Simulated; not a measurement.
## LaAgSO: a bulk modulus from differences

The cell was found by a structure search, and a cell as deposited in COD relaxes into it.

The calculation used DFT PBE, scalar-relativistic, plane waves, PAW. Cutoff 420 eV, Γ-centred 8×8×4 mesh (8-atom cell), Gaussian smearing of 0.02 eV, no spin polarisation.

```cif
data_structure
_symmetry_space_group_name_H-M 'P 1'
_symmetry_Int_Tables_number 1
_cell_length_a 4.0893
_cell_length_b 4.0893
_cell_length_c 9.1003
_cell_angle_alpha 90.000
_cell_angle_beta 90.000
_cell_angle_gamma 90.000
_cell_volume 152.18
loop_
_atom_site_label
_atom_site_type_symbol
_atom_site_fract_x
_atom_site_fract_y
_atom_site_fract_z
_atom_site_occupancy
La1 La 0.00000 0.50000 0.86476 1
La2 La 0.50000 0.00000 0.13524 1
Ag1 Ag 0.00000 0.00000 0.50000 1
Ag2 Ag 0.50000 0.50000 0.50000 1
S1 S 0.50000 0.00000 0.69238 1
S2 S 0.00000 0.50000 0.30762 1
O1 O 0.50000 0.50000 0.00000 1
O2 O 0.00000 0.00000 0.00000 1
```

The cell was set to several volumes, with shape and atoms relaxed at each where symmetry leaves them free. Pressure is positive in compression, and energies count from the lowest row.

| row | V (Å³/atom) | P (GPa) | ΔE (meV/atom) | gap on mesh (eV) |
| --- | --- | --- | --- | --- |
| 1 | 16.740 | 12.11 | 76.7 | 1.54 |
| 2 | 17.311 | 8.27 | 40.6 | 1.49 |
| 3 | 17.881 | ? | ? | ? |
| 4 | 18.452 | 2.32 | 4.1 | 1.38 |
| 5 | 19.023 | 0.02 | 0.0 | 1.33 |
| 6 | 19.593 | -1.93 | 3.5 | 1.28 |
| 7 | 20.164 | -3.58 | 13.4 | 1.22 |
| 8 | 20.925 | -5.40 | 34.9 | 1.15 |

Problem. Find B = −V·ΔP/ΔV from rows 4 and 6 and from rows 1 and 2, and from the two its slope B′ and its value B0 at zero pressure.

Solution. Rows 4 and 6 give −(18.452 + 19.593)/2 × (-1.93 − (2.32))/(19.593 − 18.452) = 70.9 GPa at a mean pressure of 0.19 GPa. Rows 1 and 2 give −(16.740 + 17.311)/2 × (8.27 − (12.11))/(17.311 − 16.740) = 114.5 GPa at a mean pressure of 10.19 GPa. So B′ = (114.5 − 70.9)/(10.19 − (0.19)) = 4.36 and B0 = 70.9 − 4.36 × (0.19) = 70.1 GPa. A third-order Birch–Murnaghan fit to all the energies gives B0 = 70.4 GPa and B′ = 4.5.

Problem. Estimate the pressure and energy of row 3.

Solution. From row 5, V0 = 19.023 × (1 + (0.02)/70.1) = 19.028 Å³/atom. Murnaghan's form P = (B0/B′)·[(V0/V)^B′ − 1] gives (70.1/4.36) × [(19.028/17.881)^4.36 − 1] = 5.01 GPa; the computed pressure is 5.05 GPa, so the estimate is off by -0.04 GPa. The work of compression from row 4, with the mean of the two pressures, gives ΔE = 4.1 + (5.01 + 2.32)/2 × (18.452 − 17.881)/160.2 × 1000 = 17.2 meV/atom (1 eV/Å³ = 160.2 GPa); the computed value is 17.1 meV/atom.

Problem. Fit the gap against pressure through the other rows and estimate it at the computed pressure of row 3.

Solution. Over the 7 rows the mean pressure is 1.6871 GPa and the mean gap is 1.341 eV. The sums of products of deviations are S_xx = 246.2 and S_xy = 5.31, so the slope is 5.31/246.2 = 0.02157 (r = 0.98, rms misfit 0.02 eV). At 5.05 GPa the line gives 1.341 + (0.02157) × (5.05 − 1.6871) = 1.41 eV. The computed value is 1.44 eV, so the line is off by -0.03 eV, no more than the largest miss among the fitted rows (0.04 eV).

Kohn–Sham gaps at this level usually fall short of measured ones. All volumes keep the k mesh of the relaxed cell. A later test with randomly moved atoms came back to the same energy, though modes that don't fit the test's cell weren't probed.

Wall-clock times with 8 atoms in the input, where recorded: PBE fixed-volume relaxation (7 runs), 2.1 to 2.8 min each; PBE cell relaxation (4 runs), 27 s to 3.1 min each. They ran on one thread of Arm Neoverse V1. Launch command: `dft run input.yaml --threads 1 --pin off --max-ram 2560MiB --backend cpu --events-out ev --progress --plain --runs-dir out`. This isn't a like-for-like benchmark. The hosts were shared with other jobs. The program was a development build.
